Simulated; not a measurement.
**TiC with Sn replacing C: what each run costs**

TiC with Sn replacing C, neutral cell. Cell: 54 atoms, space group Fm-3m, a = 9.161 Å, b = 9.161 Å, c = 9.161 Å, α = 60.00°, β = 60.00°, γ = 60.00°.

All runs are DFT with the program on 1 thread of Arm Neoverse V1 (aarch64; 8 cores open to the job, memory cap 3.0 GiB, no GPU), a shared host.

Question: Rank the runs by wall time, shortest first.
A. relaxation of the ions, PBE, 420 eV, 3×3×3 k-points, smearing 0.01 eV
B. single point at relaxed positions, r2SCAN, 500 eV, 3×3×3 k-points, smearing 0.01 eV
C. single point, PBE, 420 eV, 3×3×3 k-points, smearing 0.01 eV

Answer: C (2 min, 1.4 GiB), B (3.8 min, 2.6 GiB), A (5.8 min, 1.5 GiB).
